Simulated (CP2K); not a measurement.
Crystal: TaC.

```
Ta C
1.0
     3.14380    0.00000    0.00000
     1.57190    2.72261    0.00000
     1.57190    0.90754    2.56690
Ta C
1 1
Cartesian
  0.0000 0.0000 0.0000
  3.1438 1.8151 1.2834
```

Base run:

| Item | Value |
| --- | --- |
| Program | CP2K 2026.2 |
| Functional | PBEsol |
| Potentials or basis | POTENTIAL_UZH Ta GTH-PBE-q13, C GTH-PBE-q4; TZVP-MOLOPT-PBE-GTH basis |
| Density cutoff | 6123 eV |
| k mesh | 10 × 10 × 10 |
| Occupations | fermi-dirac, width 0.01 eV |
| Spin | no spin polarisation |

Its results: band gap on the k mesh none (metal or under the smearing width); pressure -3.0 GPa.

Q: The run is repeated on the same cell with these changes: functional from PBEsol to PBE; occupations from fermi-dirac, width 0.01 eV to fermi-dirac, width 0.0259 eV. What comes out?

A: Band gap on the k mesh none (metal or under the smearing width); pressure 3.0 GPa.

Caveats: spin-orbit coupling is left out, which moves the levels of the heavy elements; the basis of atomic orbitals isn't converged, which shifts pressures, moduli and gaps; the potentials were made for another functional, which shifts forces and pressure (some runs).

Wall times with 2 atoms in the input: PBEsol band structure, 86 s; PBE band structure, 1.7 min. They ran on 2 threads of Arm Neoverse V1. Launch command: `OMP_NUM_THREADS=2 cp2k.psmp -i tac_bands.inp -o tac_bands.out`. The times give a sense of scale, and aren't a controlled comparison. The hosts were shared, so the times are rough.
